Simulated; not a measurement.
## An input for Li2S with nitrogen replacing S

```yaml
crystal:
  lattice:
    - [0.0, 5.6703356858, 5.6703356858]
    - [5.6703356858, 0.0, 5.6703356858]
    - [5.6703356858, 5.6703356858, 0.0]
  atoms:
    - { symbol: Li, position: [0.375, 0.375, 0.375] }
    - { symbol: Li, position: [0.375, 0.375, 0.875] }
    - { symbol: Li, position: [0.375, 0.875, 0.375] }
    - { symbol: Li, position: [0.375, 0.875, 0.875] }
    - { symbol: Li, position: [0.875, 0.375, 0.375] }
    - { symbol: Li, position: [0.875, 0.375, 0.875] }
    - { symbol: Li, position: [0.875, 0.875, 0.375] }
    - { symbol: Li, position: [0.875, 0.875, 0.875] }
    - { symbol: Li, position: [0.125, 0.125, 0.125] }
    - { symbol: Li, position: [0.125, 0.125, 0.625] }
    - { symbol: Li, position: [0.125, 0.625, 0.125] }
    - { symbol: Li, position: [0.125, 0.625, 0.625] }
    - { symbol: Li, position: [0.625, 0.125, 0.125] }
    - { symbol: Li, position: [0.625, 0.125, 0.625] }
    - { symbol: Li, position: [0.625, 0.625, 0.125] }
    - { symbol: Li, position: [0.625, 0.625, 0.625] }
    - { symbol: "N", position: [0.0, 0.0, 0.0] }
    - { symbol: S, position: [0.0, 0.0, 0.5] }
    - { symbol: S, position: [0.0, 0.5, 0.0] }
    - { symbol: S, position: [0.0, 0.5, 0.5] }
    - { symbol: S, position: [0.5, 0.0, 0.0] }
    - { symbol: S, position: [0.5, 0.0, 0.5] }
    - { symbol: S, position: [0.5, 0.5, 0.0] }
    - { symbol: S, position: [0.5, 0.5, 0.5] }
total_charge: -1
kpoints:
  mp_grid: { grid: [3, 3, 3] }
scf:
  occupations: { method: fermi_dirac, width: 0.01 }
  max_iter: 80
hamiltonian:
  xc: pbe
  pseudopotentials: { kind: nc }
output:
  forces: true
  stress: true
  populations: true
  efg:
    quadrupole_moments_barn: { Li: -0.0401, "N": 0.02044, S: -0.0694 }
    contact_densities: true
magnetization:
  spin_polarized: true
  spin_orbit: true
```

```sh
dft run input.yaml --threads 1 --pin off --max-ram 2560MiB --backend cpu --events-out ev --progress --plain --runs-dir out
```

Problem. What happens when this input is run?

Solution. The input was rejected before any iteration. The input holds spin-orbit coupling on scalar files. The program says:

```
Error: 3 input errors — fix all and re-run
  1. inconsistent input (magnetization.spin_orbit, magnetization.noncollinear): true requires noncollinear: true — spin–orbit coupling acts on 2-spinor wavefunctions; set both flags
  2. inconsistent input (magnetization.spin_orbit, hamiltonian.pseudopotentials.kind): true requires a fully-relativistic hamiltonian.pseudopotentials.kind (nc_fr or paw_fr), or kind: all_electron without datasets and paw, which then solves Dirac's equation on LAPW. paw_fr resolves this project's PAW files (source: dft) by j as it reads them
```

Against a sound input the change was `magnetization`: not typed → {spin_polarized: true, spin_orbit: true}; `hamiltonian.pseudopotentials`: {kind: paw} → {kind: nc}; `scf.max_iter`: not typed → 80.

With the sound settings the run converges and gives V_zz (10²¹ V/m²) Li1 0.018 (η 0.00), Li4 -0.12 (η 0.00), S18 -1.81 (η 0.01), and under 0.004 at the other sites; a site carries the number of its first atom in the input. The defect repeats with the cell of 24 atoms, so it feels its images: sites between two images don't show the values beside a lone defect, and zeros or small values of η there can come from the images' arrangement. A uniform background compensates the cell's charge. With these PAW files V_zz is typically within 2 to 3 % of all-electron values, but misses above 10 % occur on Li. With a gap of 0.8 eV on this mesh, small gradients can still move by 0.1 × 10²¹ V/m² or more as the k-mesh gets denser. The neighbours have not yet relaxed around the defect (largest force 1.1 eV/Å), so a real crystal will differ.
